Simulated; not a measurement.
ZrSe3 (started from an entry of an open crystallographic database), relaxed with r2SCAN+rVV10. Zr is surrounded by 8 Se at 2.73–2.90 Å; Se is surrounded by 4 Zr at 2.73–2.90 Å; Se is surrounded by 1 Se at 2.35 Å and 2 Zr at 2.74 Å; Se is surrounded by 1 Se at 2.35 Å and 2 Zr at 2.76 Å.

Space group P2_1/m (No. 11). a = 5.457 Å, b = 3.764 Å, c = 9.480 Å, α = 90.00°, β = 97.62°, γ = 90.00°
```
atom  site  symmetry       x       y       z
  Zr    2e         m  0.2856  0.2500  0.6563
  Se    2e         m  0.7631  0.2500  0.5548
  Se    2e         m  0.4564  0.2500  0.1734
  Se    2e         m  0.8850  0.2500  0.1678
```

5 runs of the program on this cell differ in the functional (and in the settings that go with it). Levels are in eV from each run's valence top; v1 is the last filled band, c1 the first empty one.

Run A, mean stress -0.1 GPa (compression positive):
```
point     v5     v3     v1    c1    c2    c3
    Γ  -0.75  -0.64   0.00  2.14  2.61  4.20
    Z  -2.54  -1.91  -1.27  3.98  3.98  4.58
    D  -2.52  -2.10  -1.27  4.01  4.01  4.59
    B  -0.85  -0.65  -0.07  2.02  2.76  4.21
```

Run B, mean stress +0.5 GPa (compression positive):
```
point     v5     v3     v1    c1    c2    c3
    Γ  -0.69  -0.58  -0.01  1.60  2.01  3.53
    Z  -2.37  -1.78  -1.18  3.36  3.36  3.85
    D  -2.36  -1.98  -1.17  3.39  3.39  3.86
    B  -0.77  -0.59  -0.09  1.48  2.16  3.53
```

Run C, mean stress -3.6 GPa (compression positive):
```
point     v5     v3     v1    c1    c2    c3
    Γ  -0.70  -0.58  -0.01  0.65  1.01  2.58
    Z  -2.24  -1.67  -1.15  2.34  2.34  2.74
    D  -2.22  -1.88  -1.14  2.36  2.36  2.74
    B  -0.77  -0.58  -0.10  0.50  1.16  2.59
```

Run D, mean stress +0.9 GPa (compression positive):
```
point     v5     v3     v1    c1    c2    c3
    Γ  -0.67  -0.55  -0.01  1.08  1.46  2.95
    Z  -2.25  -1.69  -1.12  2.80  2.80  3.21
    D  -2.23  -1.89  -1.11  2.83  2.83  3.21
    B  -0.72  -0.56  -0.10  0.95  1.61  2.96
```

Run E, mean stress +1.7 GPa (compression positive):
```
point     v5     v3     v1    c1    c2    c3
    Γ  -0.69  -0.57  -0.01  0.73  1.10  2.64
    Z  -2.23  -1.67  -1.14  2.42  2.42  2.82
    D  -2.22  -1.86  -1.13  2.44  2.44  2.83
    B  -0.76  -0.58  -0.10  0.59  1.25  2.65
```

Question: Match the runs to LDA, PBE, r2SCAN, r2SCANh, PBE0.

Answer: A is PBE0, B is r2SCANh, C is LDA, D is r2SCAN, E is PBE. In order of the gap: LDA 0.31, PBE 0.39, r2SCAN 0.66, r2SCANh 1.16, PBE0 1.76 eV.

(Simulation; spin polarisation is off.)

Spin-orbit coupling is left out.

The program warns that its thresholds are loose for a hybrid's stress.

The meshes of the hybrids are coarse, so their gaps aren't converged to the digits shown.

Time and hardware: 7 timed runs behind this (inputs of 8 atoms) took 17 s to 4.7 min of wall time each (median 61 s), on 4 threads of Arm Neoverse V1. For example: LDA single point, 17 s; PBE band structure, 27 s; r2SCAN single point, 36 s; r2SCAN+rVV10 relaxation, 2.8 min; PBE0 single point, 3.5 min; r2SCANh single point, 4.7 min. Launch command: `dft run input.yaml --threads 4 --pin off --max-ram 7372MiB --backend cpu --events-out ev --progress --plain --runs-dir out`. Each time covers all that its run computed. The hosts were shared with other jobs. The program was a development build.
